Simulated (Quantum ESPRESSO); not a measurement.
Si, 6 atoms in the cell. It takes space group Im-3m (No. 229, cubic). Conventional cell: a = 6.672 Å, b = 6.672 Å, c = 6.672 Å, α = 90.00°, β = 90.00°, γ = 90.00°. Around Si (site symmetry -4m2) lie 4 Si at 2.36 Å. This isn't the form of Si at room conditions, which is diamond.

- Program: Quantum ESPRESSO 7.5
- Task: phonons
- Functional: PBE
- Dispersion: D3(BJ)
- Potentials or basis: PseudoDojo 0.4.1 SR PBE standard
- Cutoff: 490 eV
- Density cutoff: 1959 eV
- k mesh: 6 × 6 × 6
- Occupations: cold, width 0.2 eV
- Spin: no spin polarisation
- Mixing beta: 0.5
- Most SCF iterations: 120
- SCF threshold: 1.2e-09 Ry

Potentials or basis: PseudoDojo 0.4.1 SR PBE standard.

Launch:

```sh
$ OMP_NUM_THREADS=1 pw.x -in pw.in > pw.out
$ OMP_NUM_THREADS=1 pw.x -in relax.in > relax.out
$ OMP_NUM_THREADS=1 pw.x -in scf2.in > scf2.out
$ OMP_NUM_THREADS=1 d3hess.x -in d3hess.in > d3hess.out
$ OMP_NUM_THREADS=1 ph.x -in ph.in > ph.out
$ OMP_NUM_THREADS=1 dynmat.x -in dynmat.in > dynmat.out
$ OMP_NUM_THREADS=1 dynmat.x -in dynmat_lo.in > dynmat_lo.out
```

Hardware: 1 thread of Intel(R) Xeon(R) Platinum 8488C (Sapphire Rapids), on a shared host.

Task: How long does it take, and how much memory?

Result: Wall time 11 min on 1 thread of Intel(R) Xeon(R) Platinum 8488C (Sapphire Rapids) (shared host), peak memory 0.11 GiB. Counts: scf iterations 50, k pools 1, bands 19, ion steps 5, k points 16, g dense 29101.
